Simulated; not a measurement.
⁸⁷Rb NMR of the central transition in Rb2CO3

Cell: a COD entry whose atoms were relaxed with PBE, the cell held.

Space group P2_1/c (No. 14); a = 5.8745, b = 10.1290, c = 7.3073 Å, β = 97.29°.

```csv
site,Wyckoff,site symmetry,x,y,z
Rb1,4e,1,0.2612,0.7705,0.5284
Rb5,4e,1,0.2414,0.4178,0.6966
C,4e,1,0.2475,0.4173,0.2547
O13,4e,1,0.0653,0.3484,0.2752
O17,4e,1,0.2619,0.5389,0.3135
O21,4e,1,0.4143,0.3650,0.1791
```

One atom of each set is listed.

Method: Kohn–Sham DFT, PBE, plane waves and PAW, scalar-relativistic, 420 eV cutoff, Γ-centred 4×2×3 k-points, Fermi–Dirac smearing 0.02 eV.

⁸⁷Rb has I = 3/2 and Q = 133.5 mb (Pyykkö 2018); at 23.5 T its Larmor frequency is ν₀ = 328.6 MHz. Only the quadrupole interaction is simulated: positions count from each site's isotropic chemical shift, and shift anisotropy, dipolar and J coupling are left out.

Simulated pattern of one Rb site (static powder, Gaussian broadening 10 kHz):

```tsv
offset (kHz)	height
-140.7	0
-133.6	7
-126.5	32
-119.4	49
-112.3	53
-105.2	56
-98.1	60
-91.0	65
-83.9	73
-76.8	88
-69.7	100
-62.6	85
-55.5	73
-48.4	66
-41.3	63
-34.2	60
-27.0	59
-19.9	58
-12.8	57
-5.7	57
1.4	52
8.5	47
15.6	49
22.7	54
29.8	61
36.9	77
44.0	97
51.1	77
58.2	54
65.3	33
72.4	7
79.5	0
```

Question: Which |C_Q| and η does the pattern imply?

Answer: The pattern spans 196 kHz before broadening and its centre of gravity is at -30.7 kHz, which fixes P_Q; the places of the horns and steps fix η. That gives P_Q = 20.1 MHz, |C_Q| = 19.8 MHz and η = 0.29, the values that the calculation gives site Rb5 (9 O at 2.96–3.58 Å; also 5 C at 3.23–4.07 Å, 6 Rb at 3.65–4.06 Å, 1 O at 4.07 Å). The other sites have |C_Q| = 9.01 MHz. The sign of C_Q can't be read from the pattern.

Without spin–orbit coupling (the program notes it for Rb) the gradients can shift by some per cent, and by up to a factor of two, as the program warns.

Time and hardware: the run behind this (24 atoms in its input) took 74 s of wall time on 4 threads of Arm Neoverse V1. Launch command: `dft run input.yaml --threads 4 --pin off --max-ram 8192MiB --backend cpu --events-out ev --progress --plain --runs-dir out`. The host was shared with other jobs. The program was a development build.
